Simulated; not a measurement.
LaC2:

```
CELL_PARAMETERS angstrom
-1.96700 1.96700 3.28600
1.96700 -1.96700 3.28600
1.96700 1.96700 -3.28600
ATOMIC_POSITIONS crystal
La 0.00000 0.00000 0.00000
C 0.59700 0.59700 0.00000
C 0.40300 0.40300 0.00000
```

| Property | Result |
| --- | --- |
| Program | unnamed code |
| Task | relaxation of cell and atoms |
| Functional | PBEsol |
| Potentials or basis | built-in PAW earlier set |
| Cutoff | 820 eV (not typed: the program's choice for these potentials) |
| k mesh | 10 × 10 × 10 |
| Occupations | fermi-dirac, width 0.05 eV |
| Spin | no spin polarisation |

At the start: volume 16.95 Å³/atom.

**Question.** Where does the relaxation end?

**Answer.** It ends after 5 steps and the volume is 16.49 Å³/atom (-2.7 %); space group I4/mmm (No. 139, to 0.05 Å).

The path:
```csv
step,energy change (eV),largest force (eV/Å),volume (Å³)
1,0.0000,1.3048,50.86
2,-0.0243,0.1513,49.58
3,-0.0245,0.0120,49.45
4,-0.0245,0.0006,49.46
5,-0.0245,0.0005,49.46
```

Final structure:
```
La C
1.0
    -1.94565    1.94565    3.26642
     1.94565   -1.94565    3.26642
     1.94565    1.94565   -3.26642
La C
1 2
Cartesian
  0.0000 0.0000 0.0000
  0.0000 0.0000 3.9136
  0.0000 0.0000 2.6193
```

Caveat: the plane-wave basis is chosen anew once the cell has moved, so the energies of steps on either side of that aren't comparable; the PAW data sets come from PBE, with cores solved anew for the run's functional, which leaves a small shift of forces and pressure.

Timing: the PBEsol cell relaxation behind this (3 atoms in its input) took 37 s on 2 threads of Arm Neoverse V2, with a peak memory of 0.54 GiB. Launch command: `dft run input.yaml --threads 2 --pin off --max-ram 5632MiB --backend cpu --events-out ev --progress --plain --runs-dir out`. The host was shared, so the time is rough. The program was a development build.
